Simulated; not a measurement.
Space group R3m:H (No. 160). a = 4.153 Å, b = 4.153 Å, c = 20.424 Å, α = 90.00°, β = 90.00°, γ = 120.00°
| atom | site | symmetry | x | y | z |
| --- | --- | --- | --- | --- | --- |
| In | 3a | 3m | 0.3333 | 0.6667 | 0.0423 |
| Ga | 3a | 3m | 0.6667 | 0.3333 | 0.2083 |
| As | 3a | 3m | 0.6667 | 0.3333 | 0.3281 |
| As | 3a | 3m | 0.3333 | 0.6667 | 0.1713 |

Equation of state of this InGaAs₂ structure (not necessarily the ground state), with shape and atoms relaxed at each volume where symmetry leaves them free. It has no gap at any of these volumes. These are results of DFT PBEsol, scalar-relativistic, plane waves, PAW, not measurements.

Settings: cutoff 420 eV, Γ-centred mesh 12×12×12 on the computed 4-atom cell, Gaussian smearing of 0.10 eV; no spin polarisation.

| V (Å³/atom) | E − E(largest V) (meV/atom) | P (GPa) |
| --- | --- | --- |
| 23.896 | 3.46 | 4.29 |
| 24.659 | -11.22 | 1.95 |
| 25.422 | -15.67 | -0.02 |
| 26.184 | -11.48 | -1.69 |
| 26.947 | 0.00 | -3.09 |

Q: Fit a third-order Birch–Murnaghan equation to E(V).

A: V0 = 25.41 Å³/atom, B0 = 60 GPa, B0' = 4.7.

Timing: 5 of the runs behind this (inputs of 4 atoms) needed 1.7 to 2.7 min of wall time each (median 1.8 min), on one thread of AMD EPYC 9R45 (Zen 5) or Intel Xeon 6975P-C (Granite Rapids). The hosts were shared, and the program was a development build.
